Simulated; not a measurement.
# Mn2Sb: a series of runs

Aim: follow a series of runs on Mn2Sb and read the state that each reaches.

Program: an electronic-structure code. Level of theory: DFT, PAW plane waves, pbe. These are calculated values, not measurements.

2 further runs of the same task are left out: 2 for a known fault of the program.

**What is known from experiment.**

Mn₂Sb crystallises in the tetragonal Cu₂Sb type, space group P4/nmm, with two inequivalent manganese sites. Compiled lattice constants for the bulk crystal are a = 4.078 Å and c = 6.557 Å [2]. Thermal expansion makes a cell at room temperature larger than the static one, by roughly a few tenths of a percent in each lattice constant.

The shortest Mn(I)–Mn(I) distance is 2.88 Å [1], which is a/√2 for this cell. The shortest Mn(I)–Mn(II) distance is 2.81 Å and the Mn(II)–Mn(II) distance is 3.94 Å [1]. These last two depend also on the free height coordinate of Mn(II), so they test the internal relaxation as well as the cell.

The compound is ferrimagnetic, with the moments on the two sites antiparallel [2]. Their compiled magnitudes are 2.13 μB on Mn(I) and 3.87 μB on Mn(II) [2], a difference of 1.74 μB per formula unit. Thermal disorder of the spins lowers ordered moments below their zero-kelvin values. Calculated site moments also depend on how the spin density is divided between atoms, so the net moment of the cell is a useful second comparison.

All these values are compiled in reference works. They suit a check of the structure and magnetic order, but not a fine test of a calculation.

Sources

[1] a printed reference work, on crystal structure and magnetism of 3d pnictides
[2] a printed reference work, on structure and magnetism of Cu2Sb-type intermetallic compounds

This is context; the session makes no direct comparison.

**1. The system as given**

It takes space group P4/nmm (No. 129, tetragonal). The conventional cell has a = 4.078 Å, b = 4.078 Å, c = 6.557 Å, α = 90.00°, β = 90.00°, γ = 90.00°. Mn (site symmetry -4m2) is surrounded by 4 Sb at 2.74 Å and 8 Mn at 2.79 to 2.88 Å. Around Mn (site symmetry 4mm) lie 4 Mn at 2.79 Å and 5 Sb at 2.83 to 2.88 Å. Sb (site symmetry 4mm) is surrounded by 9 Mn at 2.74 to 2.88 Å.

Structure file:

```xyz
6
Lattice="4.0780 0.0000 0.0000 0.0000 4.0780 0.0000 0.0000 0.0000 6.5570" Properties=species:S:1:pos:R:3 pbc="T T T"
Mn    0.0000    0.0000    0.0000
Mn    2.0390    2.0390    0.0000
Mn    2.0390    0.0000    1.8996
Mn    0.0000    2.0390    4.6574
Sb    2.0390    0.0000    4.7256
Sb    0.0000    2.0390    1.8314
```

**2. A run**

input.yaml

```yaml
crystal:
  lattice:
    - [4.078, 0.0, 0.0]
    - [0.0, 4.078, 0.0]
    - [0.0, 0.0, 6.557]
  atoms:
    - { symbol: Mn, position: [0.0, 0.0, 0.0], spin: 4.5 }
    - { symbol: Mn, position: [0.5, 0.5, 0.0], spin: 4.5 }
    - { symbol: Mn, position: [0.5, 0.0, 0.2897], spin: 4.5 }
    - { symbol: Mn, position: [0.0, 0.5, 0.7103], spin: 4.5 }
    - { symbol: Sb, position: [0.5, 0.0, 0.7207] }
    - { symbol: Sb, position: [0.0, 0.5, 0.2793] }
  symmetry: { tolerance: 0.0003 }
hamiltonian:
  xc: pbe
  pseudopotentials: { kind: paw, paw: { folder: soft_1 } }
basis:
  ecutwfc: 420
magnetization:
  spin_polarized: true
scf:
  occupations: { method: fermi_dirac, width: 0.05 }
kpoints:
  mp_grid: { grid: [8, 8, 5], shift: [0, 0, 0] }
output:
  forces: true
  stress: true
  eigenvalues: true
```

On the command line:

```bash
dft run input.yaml --threads 2 --pin off --max-ram 5632MiB --backend cpu --events-out ev --progress --plain --runs-dir out
```

What it wrote, shortened:

```text
Warning: RAYON_NUM_THREADS=2 ignored (pool sized by the plan → 2); use --threads N
[...]
Pseudopotentials: kind: paw
Pseudopotential: Mn, paw, valence charge 15, recommended cutoff 420 eV (normal), <dir>
Pseudopotential: Sb, paw, valence charge 15, recommended cutoff 420 eV (normal), <dir>
Functional definition: PBE
[...]
Crystal: 6 atoms, lattice volume = 109.043 Å³
Basis set: ecut = 420 eV, 2117 PW (Γ), exchange–correlation on 60×60×90 points (8 copies of the dense FFT grid, shifted against one another)
Bands: 65, of which v1, the nominal top of the filled ones, is band 45 counted from 1 (44 counted from 0)
Symmetry: 16 space group operations
Space group: P4/nmm (ITA 129), of the structure as read, at distance tolerance 1.4e-3 Å
Magnetic group: BNS 129.411 (UNI 1071), of the structure as read, at distance tolerance 1.4e-3 Å
k-points: 45 of 320
[...]
WARN: an SCF from antiferromagnetic starting moments (-4.50, -4.50, 4.50, 4.50, 0.00, 0.00 Bohr magnetons, atom by atom) was not made, by what the run has read of turns of its moments that order reads lower: the deck asks for what bars it, or types moments that do [...]
Free energy (F): -28563.592970 eV
[...]
E sigma→0 (E₀):  -28563.565331 eV
Entropy (-TS):   -0.055279 eV (-9.213 meV/atom)
Fermi energy:    13.810298 eV
[...]
--- Forces (eV/Å), atoms counted from 1 ---
  atom   1  Mn     0.00000000     0.00000000     0.00000000
  atom   2  Mn     0.00000000     0.00000000    -0.00000000
  atom   3  Mn     0.00000000     0.00000000     0.08241002
  atom   4  Mn     0.00000000     0.00000000    -0.08241002
  atom   5  Sb     0.00000000     0.00000000    -0.20934840
  atom   6  Sb     0.00000000     0.00000000     0.20934840
[...]
--- Stress (GPa, compression-positive) ---
       -4.468015       0.000000       0.000000
        0.000000      -4.468015       0.000000
        0.000000       0.000000      -2.377597
  P = ⅓ Tr σ = -3.7712 GPa (-37.712 kbar)
--- Band table (eV; the first three rows and the last of 90) ---
[...]
```

Caution: the run may have ended on a state that is not the lowest.

It took 32 s on 2 threads of Intel Xeon Platinum 8488C (Sapphire Rapids), shared host; peak memory 0.77 GiB.

**3. A run**

input.yaml: that of step 2 with these lines changed.

```diff
@@ -7,5 +7,5 @@
     - { symbol: Mn, position: [0.0, 0.0, 0.0], spin: 4.5 }
-    - { symbol: Mn, position: [0.5, 0.5, 0.0], spin: 4.5 }
+    - { symbol: Mn, position: [0.5, 0.5, 0.0], spin: -4.5 }
     - { symbol: Mn, position: [0.5, 0.0, 0.2897], spin: 4.5 }
-    - { symbol: Mn, position: [0.0, 0.5, 0.7103], spin: 4.5 }
+    - { symbol: Mn, position: [0.0, 0.5, 0.7103], spin: -4.5 }
     - { symbol: Sb, position: [0.5, 0.0, 0.7207] }
@@ -28 +28,5 @@
   eigenvalues: true
+  write_density: true
+  write_potential: true
+  elf: true
+  volumetric_format: npy
```

On the command line:

```bash
dft run input.yaml --threads 2 --pin off --max-ram 5632MiB --backend cpu --events-out ev --progress --plain --runs-dir out
```

What it wrote:

```text
Warning: RAYON_NUM_THREADS=2 ignored (pool sized by the plan → 2); use --threads N
Engine: dft, x86_64-unknown-linux-gnu
[... 4 set-up lines as earlier in the session ...]
  parameter kappa = 0.804
  parameter beta = 0.06672455060314922
  exchange = pbe_x(kappa = kappa, mu = beta*pi^2/3)
  correlation = pbe_c(beta = beta)
Crystal: 6 atoms, lattice volume = 109.043 Å³
Basis set: ecut = 420 eV, 2117 PW (Γ), exchange–correlation on 60×60×90 points (8 copies of the dense FFT grid, shifted against one another)
Bands: 65, of which v1, the nominal top of the filled ones, is band 45 counted from 1 (44 counted from 0)
Symmetry: 4 space group operations
Space group: Pmm2 (ITA 25), of the structure as read, at distance tolerance 1.4e-3 Å
Magnetic group: BNS 59.408 (UNI 506), of the structure as read, at distance tolerance 1.4e-3 Å
k-points: 75 of 320 (time reversal used)
Non-local potential: Mn, projectors of the file, l = 0: 3, l = 1: 2, l = 2: 3, l = 3: 1
Non-local potential: Sb, projectors of the file, l = 0: 2, l = 1: 2, l = 2: 2, l = 3: 1
PAW form: soft (Blöchl's): semilocal exchange-correlation on the pseudo side does not see the compensation charge
PAW one-centre angular grid: Mn, 590 points (default); XC on 64 Gauss nodes
PAW one-centre angular grid: Sb, 590 points (default); XC on 64 Gauss nodes
Initial density: superposition of atomic densities (chi_scale 0.1, normalization cell)
Starting moments: Σ|m| = 18 μB on 4 of 6 sites
Starting magnetic order: antiferromagnet; an inversion exchanges its spin sublattices: spin-degenerate at every k-point
Initial wavefunctions: pseudopotential atomic-orbital guess
Functional: x = pbe(κ = 0.804, μ = 0.2195149727645171), c = pbe(β = 0.06672455060314922)
SCF iter   1: F=—  HF=-28562.775035 eV  |F-HF|=—  |Δ(HF+E_count)|=         —  Δρ=7.79e-2 (↑7.79e-2 ↓7.78e-2)  dr2=3.12e0  dr2_m=5.85e0  M=-0.000 μB ∫|m|=13.779 μB  β_m=0.30  ethr=3.10e-3  ⟨swp⟩=5.9  Hψ=37864  notcnv=0  defer=111
Mixer restart at iter 1: flushing history
preconditioner: auto → Kerker (q_TF=auto, 2.642 Å⁻¹)  [metal: Δε(μ)=0.015 eV  Ē_g=7.605 eV  σ=0.050 eV  W_gap=0.07  n_scr=36 (ndim 8)  ℏωp=21.9 eV  f_vac=0.000  D(μ)=6.42/eV (n_scr^D=66)]
spin=Collinear: Kerker preconditioning applied to the charge; magnetization (m = ρ↑ − ρ↓) channel mixes plain (no charge-response kernel on spin).
SCF iter   2: F=—  HF=-28562.924537 eV  |F-HF|=—  |Δ(HF+E_count)|=   1.50e-1  Δρ=5.45e-2 (↑5.45e-2 ↓5.45e-2)  dr2=3.03e0  dr2_m=2.78e0  M=-0.000 μB ∫|m|=13.791 μB  β_m=0.65  ethr=3.10e-3  ⟨swp⟩=2.0  Hψ=12528  notcnv=0  defer=571
SCF iter   3: F=—  HF=-28564.024427 eV  |F-HF|=—  |Δ(HF+E_count)|=    1.10e0  Δρ=2.19e-2 (↑2.19e-2 ↓2.18e-2)  dr2=9.03e-1  dr2_m=3.80e-1  M=-0.000 μB ∫|m|=13.108 μB  β_m=0.65  ethr=3.10e-3  ⟨swp⟩=2.3  Hψ=13637  notcnv=0  defer=1322
SCF iter   4: F=—  HF=-28563.661437 eV  |F-HF|=—  |Δ(HF+E_count)|=   3.63e-1  Δρ=8.64e-3 (↑8.64e-3 ↓8.63e-3)  dr2=3.05e-1  dr2_m=5.69e-2  M=0.000 μB ∫|m|=13.269 μB  β_m=0.67  ethr=1.00e-3  ⟨swp⟩=2.1  Hψ=18210  notcnv=0  defer=1318
SCF iter   5: F=—  HF=-28563.658322 eV  |F-HF|=—  |Δ(HF+E_count)|=   3.12e-3  Δρ=4.85e-3 (↑4.85e-3 ↓4.85e-3)  dr2=6.60e-2  dr2_m=8.81e-3  M=-0.000 μB ∫|m|=13.277 μB  β_m=0.84  ethr=3.39e-4  ⟨swp⟩=2.0  Hψ=11236  notcnv=0  defer=1318
SCF iter   6: F=—  HF=-28563.695183 eV  |F-HF|=—  |Δ(HF+E_count)|=   3.69e-2  Δρ=3.17e-3 (↑3.17e-3 ↓3.17e-3)  dr2=2.14e-2  dr2_m=4.31e-3  M=0.000 μB ∫|m|=13.345 μB  β_m=0.79  ethr=7.33e-5  ⟨swp⟩=2.0  Hψ=16453  notcnv=0  defer=1306
SCF iter   7: F=—  HF=-28563.685679 eV  |F-HF|=—  |Δ(HF+E_count)|=   9.50e-3  Δρ=2.16e-3 (↑2.15e-3 ↓2.16e-3)  dr2=1.92e-2  dr2_m=5.43e-4  M=-0.000 μB ∫|m|=13.465 μB  β_m=0.87  ethr=2.38e-5  ⟨swp⟩=2.0  Hψ=18919  notcnv=0  defer=1306
SCF iter   8: F=—  HF=-28563.688253 eV  |F-HF|=—  |Δ(HF+E_count)|=   2.57e-3  Δρ=1.28e-3 (↑1.28e-3 ↓1.27e-3)  dr2=6.79e-3  dr2_m=2.87e-4  M=0.000 μB ∫|m|=13.449 μB  β_m=0.94  ethr=2.13e-5  ⟨swp⟩=2.0  Hψ=11702  notcnv=0  defer=1306
SCF iter   9: F=—  HF=-28563.688476 eV  |F-HF|=—  |Δ(HF+E_count)|=   2.22e-4  Δρ=4.28e-4 (↑4.07e-4 ↓4.28e-4)  dr2=9.15e-4  dr2_m=2.56e-5  M=-0.000 μB ∫|m|=13.441 μB  β_m=0.97  ethr=7.54e-6  ⟨swp⟩=2.0  Hψ=10588  notcnv=0  defer=1306
SCF iter  10: F=—  HF=-28563.688474 eV  |F-HF|=—  |Δ(HF+E_count)|=   2.05e-6  Δρ=1.98e-4 (↑1.98e-4 ↓1.13e-4)  dr2=3.54e-5  dr2_m=1.60e-5  M=0.001 μB ∫|m|=13.442 μB  β_m=0.85  ethr=1.02e-6  ⟨swp⟩=2.2  Hψ=11396  notcnv=0  defer=1306
SCF iter  11: F=—  HF=-28563.688470 eV  |F-HF|=—  |Δ(HF+E_count)|=   3.31e-6  Δρ=9.10e-5 (↑6.72e-5 ↓9.10e-5)  dr2=1.50e-5  dr2_m=2.24e-6  M=-0.001 μB ∫|m|=13.442 μB  β_m=0.90  ethr=3.93e-8  ⟨swp⟩=2.0  Hψ=16314  notcnv=0  defer=1306
SCF iter  12: F=—  HF=-28563.688474 eV  |F-HF|=—  |Δ(HF+E_count)|=   3.58e-6  Δρ=5.96e-5 (↑5.27e-5 ↓5.96e-5)  dr2=8.87e-6  dr2_m=9.31e-7  M=0.001 μB ∫|m|=13.442 μB  β_m=0.76  ethr=1.67e-8  ⟨swp⟩=2.0  Hψ=15505  notcnv=0  defer=1306
SCF iter  13: F=—  HF=-28563.688473 eV  |F-HF|=—  |Δ(HF+E_count)|=   7.67e-7  Δρ=1.11e-5 (↑1.11e-5 ↓1.01e-5)  dr2=4.08e-7  dr2_m=1.55e-8  M=-0.000 μB ∫|m|=13.442 μB  β_m=0.87  ethr=9.86e-9  ⟨swp⟩=2.0  Hψ=11827  notcnv=0  defer=1306
SCF iter  14: F=—  HF=-28563.688473 eV  |F-HF|=—  |Δ(HF+E_count)|=   1.88e-7  Δρ=7.29e-6 (↑7.29e-6 ↓5.91e-6)  dr2=1.47e-7  dr2_m=1.97e-9  M=0.000 μB ∫|m|=13.442 μB  β_m=0.90  ethr=4.53e-10  ⟨swp⟩=2.0  Hψ=12108  notcnv=0  defer=1306
SCF iter  15: F=—  HF=-28563.688473 eV  |F-HF|=—  |Δ(HF+E_count)|=   1.68e-8  Δρ=4.26e-6 (↑4.26e-6 ↓3.84e-6)  dr2=5.94e-8  dr2_m=2.58e-9  M=0.000 μB ∫|m|=13.442 μB  β_m=0.73  ethr=1.63e-10  ⟨swp⟩=2.0  Hψ=16319  notcnv=0  defer=1306
SCF iter  16: F=-28563.688473 eV  HF=-28563.688473 eV  |F-HF|=2.57e-8  |Δ(HF+E_count)|=   1.12e-9  Δρ=2.68e-6 (↑1.99e-6 ↓2.68e-6)  dr2=2.99e-8  dr2_m=2.18e-10  M=0.000 μB ∫|m|=13.442 μB  ethr=6.61e-11  ⟨swp⟩=13.1  Hψ=63774  notcnv=0
SCF 1 converged in 16 iterations: F = -28563.688473 eV  dr2 = 2.99e-8
WARN: an SCF from antiferromagnetic starting moments (4.50, 4.50, -4.50, -4.50, 0.00, 0.00 Bohr magnetons, atom by atom) was not made, by what the run has read of turns of its moments that order reads lower: the deck asks for what bars it, or types moments that do (magnetization.spin_polarized, in the input reference, names some of the keys), or the run goes by scf.lower_state_search: light, the default, which as a rule tries one only behind a close that has lost an order of both signs, or on which an open d or half-filled 4f shell of a PAW file has lost a moment that was set nearer to Hund's than to what is left; or, under a Hubbard U, one that names an f shell that the input leaves bare beside given moments, or a larger moment for a shell of low spin that is given one. standard, with a start from the atoms, tries one behind each close (in a relaxation, ahead of its steps or at their end). To set out from that order, type those moments (crystal.atoms[].spin; where shells were raised to Hund's moment, beside crystal.symmetry.detect: false) under scf.lower_state_search: light. The bands of the close that named these starting moments, or of the one ahead of a search that led to it (under cold or Methfessel-Paxton smearing those of the Gaussian ahead of it) read a cost of -680.56 meV for the turn to them, carried on from a small turn (-680.56 by the pairs of d shells alone)
SCF converged after 16 iterations
Magnetization: 0.0000 μB (45.0000 up, 45.0000 down)
Absolute magnetization: 13.4492 μB (∫|ρ↑−ρ↓|, with the PAW one-centre terms)
Spin contamination: 6.2210 ħ² per cell (⟨S²⟩ above its minimum at these occupations)
Per-site moments (μB) at R_I (Å): [(2.688583000773479, 1.1305388217306287), (-2.688581413634395, 1.1305388217306287), (3.623400214249521, 1.1495258376989912), (-3.623386958359012, 1.1495258376989912), (0.0003035239032640295, 1.1305388217306287), (-0.0003042790376348676, 1.1305388217306287)]
Free energy (F): -28563.688473 eV
Harris-Foulkes:  -28563.688473 eV  (|F-HF|=2.57e-8)
Internal energy: -28563.639009 eV  (E = F + TS)
E sigma→0 (E₀):  -28563.663741 eV
Entropy (-TS):   -0.049464 eV (-8.244 meV/atom)
Fermi energy:    13.886018 eV
--- Per-component energies (eV) ---
  E_band       = -1240.940331
  E_kinetic    = 1593.620335
  E_local      = -12391.752812  (includes V_loc(G=0)·N_el)
  E_nonlocal   = 2636.202592
  E_hartree    = 4898.470928
  E_xc         = -628.648396
  E_vxc        = -732.645165  (∫ρ·V_xc dr)
  E_paw        = -14415.141765  (= ΣΔE_a)
  E_vpaw       = -2143.296298  (= ΣTr[D̂ρ^β])
  E_aug_tail   = 0.000689  (compensation charges beyond the density's cutoff)
  E_ewald      = -10256.390580
  E_smearing   = -0.049464  (= −TS)
  E_closure    = -0.000000  (closes the sum)
  Σ components = -28563.688473   (vs F -28563.688473, Δ=0.00e0)
--- Forces (eV/Å), atoms counted from 1 ---
  atom   1  Mn     0.00000000     0.00000000    -0.22219573
  atom   2  Mn     0.00000000     0.00000000     0.22217320
  atom   3  Mn     0.00000000     0.00000000    -0.10816957
  atom   4  Mn     0.00000000     0.00000000     0.10815909
  atom   5  Sb     0.00000000     0.00000000     0.09052831
  atom   6  Sb     0.00000000     0.00000000    -0.09051944
  max |Σ_I F_I| component: 2.41e-5 eV/Å
--- Stress (GPa, compression-positive) ---
       -5.174165       0.000000       0.000000
        0.000000      -1.987911       0.000000
        0.000000       0.000000      -5.677101
  P = ⅓ Tr σ = -4.2797 GPa (-42.797 kbar)
--- Band table (eV; the first three rows and the last of 150) ---
  k-point 0 ↑: bands = ["-67.2212", "-66.5658", "-63.7095", "-63.3654", "-35.9979", "-35.9895", "-35.9619", "-35.5367", "-35.2613", "-35.1809", "-32.5554", "-32.5180", "-32.5041", "-32.2359", "-32.1853", "-32.1670", "-15.1221", "-15.1209", "-15.1141", "-15.1138", "-15.0983", "-15.0908", "-15.0879", "-15.0868", "-15.0852", "-15.0821", "2.3066", "3.9110", "8.0594", "10.3274", "10.5103", "10.5465", "10.6541", "11.0002", "11.0573", "11.4413", "11.7032", "11.7550", "11.8004", "11.8170", "12.0544", "12.8773", "13.5017", "13.6000", "13.7428", "14.2263", "14.5767", "14.6522", "14.7786", "14.8298", "15.2224", "15.4465", "16.1922", "16.2617", "16.3949", "17.9500", "19.0722", "19.6886", "19.6947", "20.2748", "20.4188", "21.5403", "22.5175", "22.5225", "22.8780"]
  k-point 1 ↑: bands = ["-67.2212", "-66.5658", "-63.7095", "-63.3654", "-35.9979", "-35.9895", "-35.9619", "-35.5367", "-35.2613", "-35.1809", "-32.5554", "-32.5180", "-32.5041", "-32.2359", "-32.1853", "-32.1670", "-15.1219", "-15.1208", "-15.1143", "-15.1139", "-15.0984", "-15.0909", "-15.0878", "-15.0867", "-15.0851", "-15.0821", "2.4208", "3.6964", "8.2815", "10.0960", "10.5115", "10.5649", "10.6972", "11.0041", "11.2243", "11.3209", "11.4680", "11.7492", "12.0104", "12.0452", "12.0747", "12.8153", "13.3596", "13.5154", "13.6176", "14.2173", "14.5769", "14.6626", "14.8278", "14.8776", "15.2246", "15.6252", "16.2841", "16.3175", "16.5151", "17.6690", "19.0462", "19.6461", "19.8372", "19.8430", "20.1354", "22.0335", "22.6874", "22.7025", "23.6359"]
  k-point 2 ↑: bands = ["-67.2212", "-66.5658", "-63.7095", "-63.3654", "-35.9979", "-35.9895", "-35.9619", "-35.5368", "-35.2613", "-35.1809", "-32.5554", "-32.5180", "-32.5041", "-32.2359", "-32.1853", "-32.1670", "-15.1217", "-15.1208", "-15.1145", "-15.1140", "-15.0984", "-15.0910", "-15.0878", "-15.0867", "-15.0850", "-15.0820", "2.7434", "3.2270", "8.8002", "9.5321", "10.5139", "10.6004", "10.7363", "11.0104", "11.2072", "11.2867", "11.6454", "11.7398", "12.0301", "12.2980", "12.3525", "12.6603", "13.1217", "13.1888", "13.6261", "14.2956", "14.5119", "14.5772", "14.8601", "15.1032", "15.2281", "15.6644", "16.1301", "16.2771", "16.9492", "17.6311", "18.8639", "18.9995", "19.9921", "20.2328", "20.2369", "22.3162", "22.3701", "22.6992", "22.9090"]
  k-point 74 ↓: bands = ["-67.2212", "-66.5658", "-63.7094", "-63.3654", "-35.9989", "-35.9903", "-35.9630", "-35.5381", "-35.2623", "-35.1802", "-32.5561", "-32.5194", "-32.5060", "-32.2372", "-32.1832", "-32.1675", "-15.1251", "-15.1188", "-15.1071", "-15.1025", "-15.1005", "-15.0930", "-15.0889", "-15.0873", "-15.0797", "-15.0763", "4.3434", "4.4192", "8.7759", "8.8237", "9.6600", "9.6621", "9.9916", "10.4623", "11.2829", "11.3104", "11.3294", "11.4176", "11.6171", "11.7702", "12.0649", "12.0815", "12.1004", "12.1233", "13.6090", "14.2159", "14.2913", "14.3782", "14.8430", "14.8776", "15.2123", "15.3182", "15.3700", "15.5312", "17.3320", "17.7565", "19.1344", "19.1599", "19.3862", "19.6239", "20.5854", "20.8606", "25.9235", "25.9848", "26.3064"]
```

Caution: the run may have ended on a state that is not the lowest.

Wall time 1.7 min (2 threads of Intel Xeon Platinum 8488C (Sapphire Rapids), shared host); peak memory 0.99 GiB.

Density in a lattice plane of the grid's cell (edges 4.08 and 6.56 Å, at 0.000 of the third edge), which holds Mn and Sb.

Ten even steps from '0' (0.04 e/Å³) to '9' (30.69 e/Å³):
```
53000000000003
00000000000000
00000000000000
00000011100000
00000134310000
00000134310000
00000012100000
00000000000000
00000000000000
00000000000000
00000000000000
00000000000000
00000023200000
00000158510000
00000136310000
00000001000000
00000000000000
00000000000000
53000000000003
95100000000015
```
Columns run along the first of these edges and rows up along the second, over one cell in 14 and 20 even steps from the bottom left corner. Atoms in the plane (fractional): Mn at (0.00, 0.00), Mn at (0.50, 0.29), Sb at (0.50, 0.72).

ELF in the same plane.

Values, 12 rows by 8 columns:
```
0.49 0.33 0.21 0.42 0.40 0.42 0.21 0.33
0.14 0.24 0.46 0.33 0.24 0.33 0.46 0.24
0.24 0.41 0.40 0.12 0.04 0.12 0.40 0.41
0.18 0.36 0.42 0.18 0.04 0.18 0.42 0.36
0.09 0.22 0.52 0.48 0.43 0.48 0.52 0.22
0.05 0.10 0.31 0.48 0.50 0.48 0.31 0.10
0.08 0.10 0.14 0.18 0.26 0.18 0.14 0.10
0.17 0.18 0.15 0.49 0.71 0.49 0.15 0.18
0.25 0.28 0.17 0.48 0.72 0.48 0.17 0.28
0.14 0.23 0.30 0.19 0.27 0.19 0.30 0.23
0.49 0.35 0.22 0.27 0.22 0.27 0.22 0.35
0.81 0.52 0.13 0.25 0.29 0.25 0.13 0.52
```
Columns run along the first of these edges and rows up along the second, over one cell in 8 and 12 even steps from the bottom left corner. Atoms in the plane (fractional): Mn at (0.00, 0.00), Mn at (0.50, 0.29), Sb at (0.50, 0.72).

Both are smooth fields of the valence electrons: close to the nuclei they are not physical.

Spin density (up less down) in a lattice plane of the grid's cell (edges 4.08 and 6.56 Å, at 0.000 of the third edge), which holds Mn and Sb.

Ten even steps from '0' (-0.03 e/Å³) to '9' (6.97 e/Å³):
```
42000000000002
00000000000000
00000000000000
00000000000000
00000000000000
00000000000000
00000000000000
00000000000000
00000000000000
00000000000000
00000000000000
00000000000000
00000024200000
00000169610000
00000146410000
00000011100000
00000000000000
00000000000000
42000000000002
84100000000014
```
Columns run along the first of these edges and rows up along the second, over one cell in 14 and 20 even steps from the bottom left corner. Atoms in the plane (fractional): Mn at (0.00, 0.00), Mn at (0.50, 0.29), Sb at (0.50, 0.72).

The highest ELF values outside the cores: 0.62 on the Sb–Mn line, 1.4 Å from Sb; 0.60 beside Sb, off the lines to its neighbours, 1.3 Å from Sb.

(Part 1 of 2 ends here.)
